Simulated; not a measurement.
**KFeS$_{2}$ in the program, single run**

Input:

```yaml
crystal:
  lattice:
    - [3.54125016, 5.64393043, 0.0]
    - [3.54125016, -5.64393043, 0.0]
    - [2.14772691, 0.0, -4.98696504]
  atoms:
    - { symbol: Fe, position: [0.999, 0.001, 0.75], spin: 3.3 }
    - { symbol: Fe, position: [0.001, 0.999, 0.25], spin: -3.3 }
    - { symbol: K, position: [0.35, 0.65, 0.75] }
    - { symbol: K, position: [0.65, 0.35, 0.25] }
    - { symbol: S, position: [0.313, 0.083, 0.878] }
    - { symbol: S, position: [0.917, 0.687, 0.622] }
    - { symbol: S, position: [0.687, 0.917, 0.122] }
    - { symbol: S, position: [0.083, 0.313, 0.378] }
kpoints:
  mp_grid: { grid: [3, 3, 4], shift: [0, 0, 0] }
magnetization:
  spin_polarized: true
scf:
  occupations: { method: fermi_dirac }
  convergence: { dr2_threshold: -1.0e-06 }
  max_iter: 80
hamiltonian:
  pseudopotentials: { kind: paw }
  xc: r2scan
basis:
  ecutwfc: 500
output:
  forces: true
  stress: true
  eigenvalues: true
```

Run with:

```bash
dft run input.yaml --threads 1 --pin off --max-ram 2560MiB --backend cpu --events-out ev --progress --plain --runs-dir out
```

Origin of the cell: a database entry, scaled a little.

Output:

```
Error: invalid value for `scf.convergence.dr2_threshold`: must be finite and > 0; got -0.000001 eV
```

Q: What went wrong?

A: It holds a threshold that can't be met: `scf.convergence.dr2_threshold` typed as -1.0e-06. The program refused the input.

Cost: the run behind this (8 atoms in its input) lasted 0.01 s of wall time on one thread (processor not recorded). The program was a development build.
